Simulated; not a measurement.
Pd under changes of volume

One of the cells (14.750 Å³/atom); the others are scaled copies at fixed shape and fractional positions:

```xyz
1
Lattice="0.0000 1.9465 1.9465 1.9465 0.0000 1.9465 1.9465 1.9465 0.0000" Properties=species:S:1:pos:R:3 pbc="T T T"
Pd    0.0000    0.0000    0.0000
```

- Program: an electronic-structure code
- Functional: r2SCAN
- Dispersion: D3(BJ)
- Potentials or basis: all-electron LAPW, scalar-relativistic
- Cutoff: 266 eV (chosen from the basis error)
- Basis error allowed: 0.001 eV/atom
- k mesh: 12 × 12 × 12
- Occupations: fermi-dirac, width 0.15 eV
- Spin: collinear spin, ferromagnetic start
- Starting moments: [0.5] μB

```tsv
volume (Å³/atom)	energy over the lowest point (meV/atom)	pressure (GPa)
13.865	29.23	13.3
14.160	10.81	8.0
14.455	1.43	3.4
14.750	0.00	-0.7
15.045	5.58	-4.2
15.340	16.37	-7.3
15.635	?	?
```

**Question.** What does the run at 15.635 Å³/atom give?

**Answer.** Energy over the lowest point 32.38 meV/atom; pressure -10.0 GPa.

Worked out: A Birch-Murnaghan fit of order 3 (a polynomial in V^(-2/3)) to the other rows has its minimum at 14.66 Å³/atom with B0 = V·E''(V) = 190 GPa and B' = 7.3. It gives 32.13 meV/atom at 15.635 Å³/atom, against the run's 32.38, and -dE/dV = -9.7 GPa, against -10.0.

Energies are extrapolated to zero smearing.

Caveats: pairwise dispersion overbinds metals, which lowers pressure and volume; the dispersion damping was fitted for another functional or another form of the correction; the starting moments weren't kept (some runs).

Time and hardware: 7 timed runs behind this (r2SCAN+D3(BJ) single point) took 28 to 38 s of wall time each (median 31 s), on one thread of Arm Neoverse V1. Launch command: `dft run input.yaml --threads 1 --pin off --max-ram 2560MiB --backend cpu --events-out ev --progress --plain --runs-dir out`. The hosts were shared with other jobs. The program was a development build.
